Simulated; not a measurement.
## AlCr$_{3}$B$_{4}$: frozen-core PAW against all-electron methods

```
Al Cr B
1.0
     2.95560    0.00000    0.00000
     0.00000    2.97780    0.00000
     0.00000    0.00000    8.05390
Al Cr B
1 3 4
Cartesian
  1.4778 1.4889 4.0270
  1.4778 0.0000 0.0000
  0.0000 0.0000 2.4100
  0.0000 0.0000 5.6439
  0.0000 1.4889 0.8674
  0.0000 1.4889 7.1865
  1.4778 1.4889 1.7831
  1.4778 1.4889 6.2708
```

Atom numbers follow the list: Al1, Cr2, Cr3, Cr4, B5, B6, B7, B8.

The geometry is COD entry 4343328, unchecked; take it as a test cell.

Levels of theory: DFT, PBE, PAW with the program's default frozen-core files, scalar-relativistic; DFT, PBE, all-electron PAW with datasets made for the crystal, scalar-relativistic; DFT, PBE, all-electron LAPW, scalar-relativistic.

For PAW: a Γ-centred 12×11×5 k mesh, Fermi–Dirac smearing of 0.03 eV, cutoff 420 eV, spin-polarised from start moments Cr2 3, Cr3 3, Cr4 3 μB (the moments died away, and the run ended non-magnetic). The crystal-made all-electron datasets (AE datasets) take a cutoff of 360 eV at this cell. LAPW targets a basis error of 1 meV/atom. The runs share mesh, smearing and spin set-up. Plane-wave (PAW) pressures include the program's estimate of the Pulay term.

Stress and pressure are positive in compression.

Levels count from the Fermi level.

| quantity | PAW | AE datasets | LAPW |
| --- | --- | --- | --- |
| pressure (GPa) | -4.41 | -4.43 | -4.44 |
| stress xx (GPa) | -4.59 | -4.62 | -4.62 |
| stress yy (GPa) | -6.96 | -6.98 | -6.99 |
| stress zz (GPa) | -1.67 | -1.70 | -1.71 |
| force on Cr3, z (eV/Å) | -0.403 | -0.403 | -0.402 |
| force on B5, z (eV/Å) | 0.187 | 0.187 | 0.187 |
| highest filled level at R (eV) | -0.246 | -0.246 | -0.246 |
| lowest empty level at R (eV) | 0.483 | 0.485 | 0.485 |
| highest filled level at X (eV) | -0.197 | -0.197 | -0.197 |
| lowest empty level at X (eV) | 0.129 | 0.128 | 0.128 |
| highest filled level at Γ (eV) | -0.518 | -0.517 | -0.517 |
| lowest empty level at Γ (eV) | 0.183 | 0.184 | 0.184 |

PAW's pressure differs from the LAPW value by +0.03 GPa. Datasets made for the crystal and LAPW share parts of one code, so their agreement isn't an independent check.

Run times: 3 timed runs behind this (inputs of 8 atoms) took 64 s to 3.3 min of wall time each, on 4 threads (processor not recorded). The program was a development build.
